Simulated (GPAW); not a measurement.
Runs of GPAW 26.7.0 on InTe. The structure is cubic, space group Fm-3m (No. 225). Conventional cell: a = 6.160 Å, b = 6.160 Å, c = 6.160 Å, α = 90.00°, β = 90.00°, γ = 90.00°. Te (site symmetry m-3m) is surrounded by 6 In at 3.08 Å. Around In (site symmetry m-3m) lie 6 Te at 3.08 Å. 

```csv
task,level,potentials or basis,spin,cell,k mesh,optimizer,fmax,max steps,convergence,band path,gap on the mesh (eV),pressure (GPa),relaxed volume (Å³/atom)
relaxation of cell and atoms,PBEsol,"PAW data sets generated in the run's folder for this functional, pw",off,relaxed,8 × 8 × 8,BFGS,0.05 eV/Å,60,density=1e-05 forces=0.0001,-,none,-0.2,-
band structure,LDA,"the program's PAW data sets (release 1.2.1) made for this functional, pw",off,as given,8 × 8 × 8,-,-,-,-,"GXWKGLUWLK,UX",-,-1.7,-
band structure,PBEsol,"PAW data sets generated in the run's folder for this functional, pw",off,as given,8 × 8 × 8,-,-,-,-,"GXWKGLUWLK,UX",-,-0.2,-
relaxation of cell and atoms,LDA,"the program's PAW data sets (release 1.2.1) made for this functional, pw",off,relaxed,8 × 8 × 8,LBFGS,0.05 eV/Å,40,density=1e-05 forces=0.0001,-,none,0.1,28.18
band structure,RPBE,"the program's PAW data sets (release 1.2.1) made for this functional, pw",off,as given,8 × 8 × 8,-,-,-,-,"GXWKGLUWLK,UX",-,4.3,-
band structure,revPBE,"the program's PAW data sets (release 1.2.1) made for this functional, pw",off,as given,8 × 8 × 8,-,-,-,-,"GXWKGLUWLK,UX",-,3.8,-
relaxation of cell and atoms,RPBE,"the program's PAW data sets (release 1.2.1) made for this functional, pw",off,relaxed,8 × 8 × 8,BFGS,0.05 eV/Å,60,density=1e-05 forces=0.0001,-,none,0.0,(b)
relaxation of cell and atoms,revPBE,"the program's PAW data sets (release 1.2.1) made for this functional, pw",off,relaxed to 10 GPa,8 × 8 × 8,FIRE,0.01 eV/Å,100,density=1e-05 forces=0.0001,-,none,10.0,-
band structure,PBEsol,"PAW data sets generated in the run's folder for this functional, pw","SOC, no magnetisation",as given,6 × 6 × 6,-,-,-,-,"GXWKGLUWLK,UX",-,(a),-
```

Alike in all rows: cutoff (eV) 600; smearing fermi-dirac 0.05 eV.

Problem. Estimate the missing entries.

Solution. (a) -0.4; (b) 32.15.

Caveats: the real-space grid changes only in steps as the cell moves (some runs); spin-orbit coupling is left out, which moves the levels of the heavy elements (some runs); the relaxation stopped at its first step, so nothing moved (some runs); the volume moved by +10 % from the deposited cell, more than functionals usually miss (some runs); spin-orbit coupling was added after a scalar SCF, so levels and gaps hold it while energy, forces, pressure and moments don't (some runs); this program's spin-orbit splittings come out too wide for heavy elements (some runs).

A k mesh can miss the band edges, and rows without SOC leave out spin-orbit coupling on In, Te.

A gap of «none» marks a metal or a gap under the smearing width.

Runs at the PBE level aren't shown here.

Run times: 9 timed runs behind this (inputs of 2 atoms) needed 20 s to 5.1 min of wall time each (median 47 s), on one thread of Intel Xeon Platinum 8375C (Ice Lake). Among them: PBEsol cell relaxation, 20 s; PBEsol band structure (2 runs), 42 to 43 s each; revPBE band structure, 47 s; RPBE band structure, 56 s; RPBE cell relaxation, 84 s; revPBE cell relaxation, 5.1 min. This isn't a like-for-like benchmark. The hosts were shared with other jobs.
